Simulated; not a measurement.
# SnS2: convergence and cost, part 2 of 4

The task, for SnS2: make a base run at the listed cell, then sweep the plane-wave cutoff.

DFT PBE, scalar-relativistic, plane waves, PAW.

## (5) Plane-wave cutoff set to 200 eV

File input.yaml:

```yaml
crystal:
  lattice:
    - [3.6758468805, 0.0, 0.0]
    - [-1.8379234402, 3.1833767789, 0.0]
    - [0.0, 0.0, 12.33894862]
  atoms:
    - { symbol: Sn, position: [0.3333333333, 0.6666666667, 0.62501007] }
    - { symbol: Sn, position: [0.6666666667, 0.3333333333, 0.12501007] }
    - { symbol: S, position: [0.6666666667, 0.3333333333, 0.74340412] }
    - { symbol: S, position: [0.3333333333, 0.6666666667, 0.24340412] }
    - { symbol: S, position: [0.0, 0.0, 0.00658781] }
    - { symbol: S, position: [0.0, 0.0, 0.50658781] }
basis:
  ecutwfc: 200
kpoints:
  mp_grid: { grid: [12, 12, 4] }
hamiltonian:
  xc: pbe
scf:
  occupations: { method: gaussian, width: 0.02 }
output:
  forces: true
  stress: true
  eigenvalues: true
```

Command:

```bash
$ dft run input.yaml --threads 1 --pin off --max-ram 2560MiB --backend cpu --events-out ev --progress --plain --runs-dir out
```

The program printed:

```text
Warning: basis.ecutwfc = 200 eV is below the records' recommended 420 eV, and the density's cutoff is lower with it unless basis.ecutrho_ratio is high enough to keep the records' density cutoff: compare with a run at a higher cutoff
Warning: RAYON_NUM_THREADS=1 ignored (pool sized by the plan → 1); use --threads N
Engine: dft, x86_64-unknown-linux-gnu
Pseudopotentials: kind: paw
Pseudopotential: Sn, paw, valence charge 14, recommended cutoff 420 eV (normal), Sn.paw
Pseudopotential: S, paw, valence charge 6, recommended cutoff 420 eV (normal), S.paw
Functional definition: PBE
  parameter kappa = 0.804
  parameter beta = 0.06672455060314922
  exchange = pbe_x(kappa = kappa, mu = beta*pi^2/3)
  correlation = pbe_c(beta = beta)
Crystal: 6 atoms, lattice volume = 144.386 Å³
Basis set: ecut = 200 eV, 923 PW (Γ), exchange–correlation on 36×36×120 points (8 copies of the dense FFT grid, shifted against one another)
Bands: 32, of which v1, the nominal top of the filled ones, is band 26 counted from 1 (25 counted from 0)
Symmetry: 12 space group operations
Space group: P63mc (ITA 186), of the structure as read, at distance tolerance 5.2e-5 Å
k-points: 57 of 576 (time reversal used)
Non-local potential: Sn, projectors of the file, l = 0: 2, l = 1: 2, l = 2: 2, l = 3: 2
Non-local potential: S, projectors of the file, l = 0: 2, l = 1: 2, l = 2: 2
PAW form: soft (Blöchl's): semilocal exchange-correlation on the pseudo side does not see the compensation charge
PAW one-centre angular grid: Sn, 590 points (default); XC on 64 Gauss nodes
PAW one-centre angular grid: S, 110 points (default); XC on 64 Gauss nodes
Initial density: superposition of atomic densities (neutral atoms: chi_scale 0, normalization atom), corrected by the library's trained network
Initial wavefunctions: pseudopotential atomic-orbital guess
Functional: x = pbe(κ = 0.804, μ = 0.2195149727645171), c = pbe(β = 0.06672455060314922)
SCF iter   1: F=—  HF=-15648.059598 eV  |F-HF|=—  |Δ(HF+E_count)|=         —  Δρ=3.22e-2  dr2=7.08e-1  ethr=1.77e-3  ⟨swp⟩=6.8  Hψ=8214  notcnv=0
preconditioner: auto → Resta (q_TF=auto, 2.301 Å⁻¹)  ε∞=3.1  [insulator: Δε(μ)=1.438 eV  Ē_g=15.454 eV  σ=0.020 eV  W_gap=1.00  n_scr=38 (ndim 8)  ℏωp=22.3 eV  f_vac=0.055  D(μ)=0.00/eV (n_scr^D=0)  ε∞_Penn≈3.1]
SCF iter   2: F=—  HF=-15647.490359 eV  |F-HF|=—  |Δ(HF+E_count)|=   5.69e-1  Δρ=1.18e-2  dr2=7.29e-2  ethr=1.36e-3  ⟨swp⟩=2.9  Hψ=4098  notcnv=0  defer=106
SCF iter   3: F=—  HF=-15647.450335 eV  |F-HF|=—  |Δ(HF+E_count)|=   4.00e-2  Δρ=2.19e-3  dr2=2.61e-3  ethr=1.40e-4  ⟨swp⟩=2.0  Hψ=3436  notcnv=0  defer=49
automatic band count: iteration 3 solves 31 bands in place of 32: the levels show a gap, and the empty bands left out lie too high to hold charge; the band table lists the bands solved (type scf.n_extra_bands for more)
SCF iter   4: F=—  HF=-15647.451489 eV  |F-HF|=—  |Δ(HF+E_count)|=   1.15e-3  Δρ=6.42e-4  dr2=3.08e-4  ethr=5.02e-6  ⟨swp⟩=2.0  Hψ=2577  notcnv=0  defer=49
SCF iter   5: F=—  HF=-15647.451593 eV  |F-HF|=—  |Δ(HF+E_count)|=   1.03e-4  Δρ=5.63e-5  dr2=5.37e-6  ethr=5.92e-7  ⟨swp⟩=2.8  Hψ=2747  notcnv=0  defer=49
SCF iter   6: F=—  HF=-15647.451987 eV  |F-HF|=—  |Δ(HF+E_count)|=   3.95e-4  Δρ=1.62e-5  dr2=4.04e-7  ethr=1.03e-8  ⟨swp⟩=3.0  Hψ=3200  notcnv=0  defer=49
SCF iter   7: F=—  HF=-15647.451987 eV  |F-HF|=—  |Δ(HF+E_count)|=   1.33e-7  Δρ=8.34e-6  dr2=2.25e-7  ethr=1.92e-10  ⟨swp⟩=9.9  Hψ=7485  notcnv=0
SCF iter   8: F=-15647.451987 eV  HF=-15647.451987 eV  |F-HF|=2.01e-9  |Δ(HF+E_count)|=   3.90e-8  Δρ=1.98e-6  dr2=8.57e-9  ethr=1.92e-10  ⟨swp⟩=2.9  Hψ=5798  notcnv=0
SCF 1 converged in 8 iterations: F = -15647.451987 eV  dr2 = 8.57e-9
SCF converged after 8 iterations
Free energy (F): -15647.451987 eV
Harris-Foulkes:  -15647.451987 eV  (|F-HF|=2.01e-9)
Internal energy: -15647.451987 eV  (E = F + TS)
E sigma→0 (E₀):  -15647.451987 eV
Fermi energy:    6.268859 eV
--- Per-component energies (eV) ---
  E_band       = -296.513301
  E_kinetic    = 838.290284
  E_local      = -3494.686025  (includes V_loc(G=0)·N_el)
  E_nonlocal   = 35.471611
  E_hartree    = 1808.712895
  E_xc         = -1156.525633
  E_vxc        = -545.639725  (∫ρ·V_xc dr)
  E_paw        = -10675.701999  (= ΣΔE_a)
  E_vpaw       = -747.377849  (= ΣTr[D̂ρ^β])
  E_aug_tail   = 0.000145  (compensation charges beyond the density's cutoff)
  E_ewald      = -3003.013266
  E_smearing   = -0.000000  (= −TS)
  E_closure    = 0.000000  (closes the sum)
  Σ components = -15647.451987   (vs F -15647.451987, Δ=0.00e0)
--- Forces (eV/Å), atoms counted from 1 ---
  atom   1  Sn    -0.00000000     0.00000000    -0.00114453
  atom   2  Sn     0.00000000    -0.00000000    -0.00114453
  atom   3  S     -0.00000000     0.00000000     0.21166130
  atom   4  S     -0.00000000    -0.00000000     0.21166130
  atom   5  S     -0.00000000     0.00000000    -0.21051284
  atom   6  S     -0.00000000    -0.00000000    -0.21051284
  max |Σ_I F_I| component: 7.86e-6 eV/Å
--- Stress (GPa, compression-positive) ---
        1.632983       0.000000      -0.000000
        0.000000       1.632983       0.000000
        0.000000       0.000000       2.331815
  P = ⅓ Tr σ = 1.8659 GPa (18.659 kbar)
--- Band table (eV; the first three rows and the last of 57) ---
  k-point 0: bands = ["-16.2388", "-16.2126", "-16.2126", "-16.1913", "-16.1913", "-16.1485", "-16.1485", "-16.0331", "-15.9116", "-15.9116", "-7.9243", "-7.8164", "-6.1386", "-5.9233", "0.3404", "1.0663", "4.1482", "5.0381", "5.0381", "5.0942", "5.0942", "5.3557", "5.3557", "5.4261", "5.4261", "5.5709", "7.5118", "8.4543", "9.4365", "9.5786", "11.0380"]
  k-point 1: bands = ["-16.2240", "-16.2078", "-16.2078", "-16.1968", "-16.1968", "-16.1503", "-16.1503", "-16.0868", "-16.0745", "-16.0745", "-7.9102", "-7.8352", "-6.1085", "-5.9591", "0.4257", "0.9340", "4.3424", "5.0447", "5.0447", "5.0884", "5.0884", "5.3215", "5.3672", "5.3672", "5.4171", "5.4171", "7.7014", "8.3492", "9.4477", "9.5227", "11.0423"]
  k-point 2: bands = ["-16.2996", "-16.2996", "-16.2873", "-16.2873", "-16.2873", "-16.2873", "-16.1679", "-16.1679", "-16.1679", "-16.1679", "-7.8829", "-7.8829", "-6.0406", "-6.0406", "0.6518", "0.6518", "4.8043", "4.8043", "5.0576", "5.0576", "5.0576", "5.0576", "5.3903", "5.3903", "5.3903", "5.3903", "8.0556", "8.0556", "9.4676", "9.4676", "11.0395"]
  k-point 56: bands = ["-16.2460", "-16.2460", "-16.2428", "-16.2428", "-16.1878", "-16.1878", "-16.1701", "-16.1701", "-16.1670", "-16.1670", "-5.5116", "-5.5116", "-5.5113", "-5.5113", "-1.4828", "-1.4828", "2.0215", "2.0215", "2.0288", "2.0288", "2.4582", "2.4582", "4.9419", "4.9419", "4.9431", "4.9431", "8.1985", "8.1985", "11.8737", "11.8737", "11.9390"]
```

Run time: 4.7 s. Hardware: 1 thread of Intel Xeon 6975P-C (Granite Rapids), shared host; peak memory 0.39 GiB.

This run gives -2607.9087 eV/atom at zero smearing, pressure 1.87 GPa, largest force 0.212 eV/Å and a gap of 1.33 eV on the mesh. The log warns that the cutoff lies under the recommended one.

## (6) Plane-wave cutoff: 250 eV

Changes to input.yaml since step 5:

```diff
@@ -13,3 +13,3 @@
 basis:
-  ecutwfc: 200
+  ecutwfc: 250
 kpoints:
```

Command:

```bash
$ dft run input.yaml --threads 1 --pin off --max-ram 2560MiB --backend cpu --events-out ev --progress --plain --runs-dir out
```

The program printed (excerpt; [...] marks lines left out):

```text
Warning: basis.ecutwfc = 250 eV is below the records' recommended 420 eV, and the density's cutoff is lower with it unless basis.ecutrho_ratio is high enough to keep the records' density cutoff: compare with a run at a higher cutoff
Warning: RAYON_NUM_THREADS=1 ignored (pool sized by the plan → 1); use --threads N
[...]
[... 4 set-up lines as earlier in the session ...]
[...]
--- Forces (eV/Å), atoms counted from 1 ---
  atom   1  Sn     0.00000000     0.00000000     0.00106733
  atom   2  Sn    -0.00000000    -0.00000000     0.00106733
  atom   3  S      0.00000000     0.00000000     0.28539970
  atom   4  S     -0.00000000    -0.00000000     0.28539970
  atom   5  S      0.00000000     0.00000000    -0.28640546
  atom   6  S     -0.00000000    -0.00000000    -0.28640546
[...]
--- Stress (GPa, compression-positive) ---
        2.455122       0.000000      -0.000000
        0.000000       2.455122       0.000000
        0.000000      -0.000000       2.730275
  P = ⅓ Tr σ = 2.5468 GPa (25.468 kbar)
--- Band table (eV; the first three rows and the last of 57) ---
[...]
```

Run time: 5.9 s. Hardware: 1 thread of Intel Xeon 6975P-C (Granite Rapids), shared host; peak memory 0.42 GiB.

This run gives -2609.5850 eV/atom at zero smearing, pressure 2.55 GPa, largest force 0.286 eV/Å and a gap of 1.41 eV on the mesh. The log warns that the cutoff lies under the recommended one.

## (7) Plane-wave cutoff set to 300 eV

Changes to input.yaml since step 6:

```diff
@@ -13,3 +13,3 @@
 basis:
-  ecutwfc: 250
+  ecutwfc: 300
 kpoints:
```

Command:

```bash
$ dft run input.yaml --threads 1 --pin off --max-ram 2560MiB --backend cpu --events-out ev --progress --plain --runs-dir out
```

The program printed (excerpt; [...] marks lines left out):

```text
Warning: basis.ecutwfc = 300 eV is below the records' recommended 420 eV, and the density's cutoff is lower with it unless basis.ecutrho_ratio is high enough to keep the records' density cutoff: compare with a run at a higher cutoff
Warning: RAYON_NUM_THREADS=1 ignored (pool sized by the plan → 1); use --threads N
[...]
[... 4 set-up lines as earlier in the session ...]
[...]
--- Forces (eV/Å), atoms counted from 1 ---
  atom   1  Sn     0.00000000     0.00000000     0.00152889
  atom   2  Sn    -0.00000000    -0.00000000     0.00152889
  atom   3  S      0.00000000     0.00000000     0.25396483
  atom   4  S      0.00000000    -0.00000000     0.25396483
  atom   5  S      0.00000000     0.00000000    -0.25551035
  atom   6  S     -0.00000000    -0.00000000    -0.25551035
[...]
--- Stress (GPa, compression-positive) ---
        2.299412       0.000000       0.000000
        0.000000       2.299412       0.000000
       -0.000000      -0.000000       2.548455
  P = ⅓ Tr σ = 2.3824 GPa (23.824 kbar)
--- Band table (eV; the first three rows and the last of 57) ---
[...]
```

Run time: 7.7 s. Hardware: 1 thread of Intel Xeon 6975P-C (Granite Rapids), shared host; peak memory 0.44 GiB.

Read-out: -2609.7944 eV/atom at zero smearing, pressure 2.38 GPa, largest force 0.256 eV/Å and a gap of 1.42 eV on the mesh. The log warns that the cutoff lies under the recommended one.

## (8) Plane-wave cutoff set to 350 eV

Changes to input.yaml since step 7:

```diff
@@ -13,3 +13,3 @@
 basis:
-  ecutwfc: 300
+  ecutwfc: 350
 kpoints:
```

Command:

```bash
$ dft run input.yaml --threads 1 --pin off --max-ram 2560MiB --backend cpu --events-out ev --progress --plain --runs-dir out
```

The program printed:

```text
Warning: basis.ecutwfc = 350 eV is below the records' recommended 420 eV, and the density's cutoff is lower with it unless basis.ecutrho_ratio is high enough to keep the records' density cutoff: compare with a run at a higher cutoff
Warning: RAYON_NUM_THREADS=1 ignored (pool sized by the plan → 1); use --threads N
[... 9 set-up lines as earlier in the session ...]
Crystal: 6 atoms, lattice volume = 144.386 Å³
Basis set: ecut = 350 eV, 2173 PW (Γ), exchange–correlation on 48×48×160 points (8 copies of the dense FFT grid, shifted against one another)
Bands: 32, of which v1, the nominal top of the filled ones, is band 26 counted from 1 (25 counted from 0)
[... 2 set-up lines as earlier in the session ...]
k-points: 57 of 576 (time reversal used)
[... 8 set-up lines as earlier in the session ...]
SCF iter   1: F=—  HF=-15658.893089 eV  |F-HF|=—  |Δ(HF+E_count)|=         —  Δρ=1.21e-3  dr2=1.09e-3  ethr=1.77e-3  ⟨swp⟩=7.2  Hψ=8526  notcnv=0
preconditioner: auto → Resta (q_TF=auto, 2.301 Å⁻¹)  ε∞=3.1  [insulator: Δε(μ)=1.430 eV  Ē_g=15.534 eV  σ=0.020 eV  W_gap=1.00  n_scr=38 (ndim 8)  ℏωp=22.3 eV  f_vac=0.053  D(μ)=0.00/eV (n_scr^D=0)  ε∞_Penn≈3.1]
SCF iter   2: F=—  HF=-15658.892300 eV  |F-HF|=—  |Δ(HF+E_count)|=   7.88e-4  Δρ=6.64e-4  dr2=4.52e-4  ethr=2.10e-6  ⟨swp⟩=2.1  Hψ=3851  notcnv=0  defer=34
SCF iter   3: F=—  HF=-15658.892494 eV  |F-HF|=—  |Δ(HF+E_count)|=   1.93e-4  Δρ=2.63e-4  dr2=5.09e-5  ethr=8.69e-7  ⟨swp⟩=2.0  Hψ=3174  notcnv=0  defer=14
automatic band count: iteration 3 solves 31 bands in place of 32: the levels show a gap, and the empty bands left out lie too high to hold charge; the band table lists the bands solved (type scf.n_extra_bands for more)
SCF iter   4: F=—  HF=-15658.892678 eV  |F-HF|=—  |Δ(HF+E_count)|=   1.84e-4  Δρ=1.06e-4  dr2=1.22e-5  ethr=9.78e-8  ⟨swp⟩=2.7  Hψ=2820  notcnv=0  defer=14
SCF iter   5: F=—  HF=-15658.892672 eV  |F-HF|=—  |Δ(HF+E_count)|=   5.48e-6  Δρ=1.36e-5  dr2=3.82e-7  ethr=2.35e-8  ⟨swp⟩=2.0  Hψ=3198  notcnv=0  defer=14
SCF iter   6: F=-15658.892672 eV  HF=-15658.892672 eV  |F-HF|=1.57e-8  |Δ(HF+E_count)|=  6.91e-10  Δρ=5.64e-6  dr2=4.50e-8  ethr=1.92e-10  ⟨swp⟩=8.5  Hψ=7439  notcnv=0
SCF 1 converged in 6 iterations: F = -15658.892672 eV  dr2 = 4.50e-8
SCF converged after 6 iterations
Free energy (F): -15658.892672 eV
Harris-Foulkes:  -15658.892672 eV  (|F-HF|=1.57e-8)
Internal energy: -15658.892672 eV  (E = F + TS)
E sigma→0 (E₀):  -15658.892672 eV
Fermi energy:    6.301902 eV
--- Per-component energies (eV) ---
  E_band       = -277.081453
  E_kinetic    = 801.063406
  E_local      = -3505.356789  (includes V_loc(G=0)·N_el)
  E_nonlocal   = 54.101472
  E_hartree    = 1830.273724
  E_xc         = -1149.320760
  E_vxc        = -537.368660  (∫ρ·V_xc dr)
  E_paw        = -10686.640475  (= ΣΔE_a)
  E_vpaw       = -750.063643  (= ΣTr[D̂ρ^β])
  E_aug_tail   = 0.000014  (compensation charges beyond the density's cutoff)
  E_ewald      = -3003.013266
  E_smearing   = -0.000000  (= −TS)
  E_closure    = 0.000000  (closes the sum)
  Σ components = -15658.892672   (vs F -15658.892672, Δ=0.00e0)
--- Forces (eV/Å), atoms counted from 1 ---
  atom   1  Sn     0.00000000     0.00000000     0.00147648
  atom   2  Sn    -0.00000000    -0.00000000     0.00147648
  atom   3  S      0.00000000     0.00000000     0.23908891
  atom   4  S      0.00000000    -0.00000000     0.23908891
  atom   5  S      0.00000000     0.00000000    -0.24055176
  atom   6  S     -0.00000000    -0.00000000    -0.24055176
  max |Σ_I F_I| component: 2.72e-5 eV/Å
--- Stress (GPa, compression-positive) ---
        2.140201       0.000000      -0.000000
        0.000000       2.140201       0.000000
       -0.000000      -0.000000       2.465843
  P = ⅓ Tr σ = 2.2487 GPa (22.487 kbar)
--- Band table (eV; the first three rows and the last of 57) ---
  k-point 0: bands = ["-15.2047", "-15.2047", "-15.2047", "-15.2047", "-15.1646", "-15.1645", "-15.1390", "-15.1390", "-15.1390", "-15.1390", "-7.9408", "-7.8461", "-6.2111", "-6.0026", "0.3803", "1.0822", "4.1117", "4.9955", "4.9955", "5.0574", "5.0574", "5.3727", "5.3727", "5.4455", "5.4455", "5.5413", "7.6029", "8.5504", "9.3155", "9.3983", "10.9338"]
  k-point 1: bands = ["-15.2047", "-15.2047", "-15.2047", "-15.2047", "-15.1646", "-15.1646", "-15.1390", "-15.1390", "-15.1390", "-15.1390", "-7.9279", "-7.8611", "-6.1800", "-6.0326", "0.4674", "0.9578", "4.3102", "5.0034", "5.0034", "5.0466", "5.0466", "5.2947", "5.3850", "5.3850", "5.4361", "5.4361", "7.7958", "8.4453", "9.3269", "9.3856", "10.9448"]
  k-point 2: bands = ["-15.2047", "-15.2047", "-15.2047", "-15.2047", "-15.1646", "-15.1646", "-15.1390", "-15.1390", "-15.1390", "-15.1390", "-7.8957", "-7.8957", "-6.1058", "-6.1058", "0.6951", "0.6951", "4.7831", "4.7831", "5.0236", "5.0236", "5.0236", "5.0236", "5.4120", "5.4120", "5.4120", "5.4120", "8.1587", "8.1587", "9.3555", "9.3555", "10.9714"]
  k-point 56: bands = ["-15.2270", "-15.2270", "-15.2270", "-15.2270", "-15.1378", "-15.1378", "-15.1378", "-15.1378", "-15.1161", "-15.1161", "-5.5514", "-5.5514", "-5.5509", "-5.5509", "-1.3727", "-1.3727", "1.9839", "1.9839", "1.9916", "1.9916", "2.4147", "2.4147", "4.9358", "4.9358", "4.9369", "4.9369", "8.2786", "8.2786", "11.7924", "11.7924", "11.8481"]
```

Run time: 8.7 s. Hardware: 1 thread of Intel Xeon 6975P-C (Granite Rapids), shared host; peak memory 0.48 GiB.

This run gives -2609.8154 eV/atom at zero smearing, pressure 2.25 GPa, largest force 0.241 eV/Å and a gap of 1.43 eV on the mesh. The log warns that the cutoff lies under the recommended one.

(Continued in part 3 of 4.)
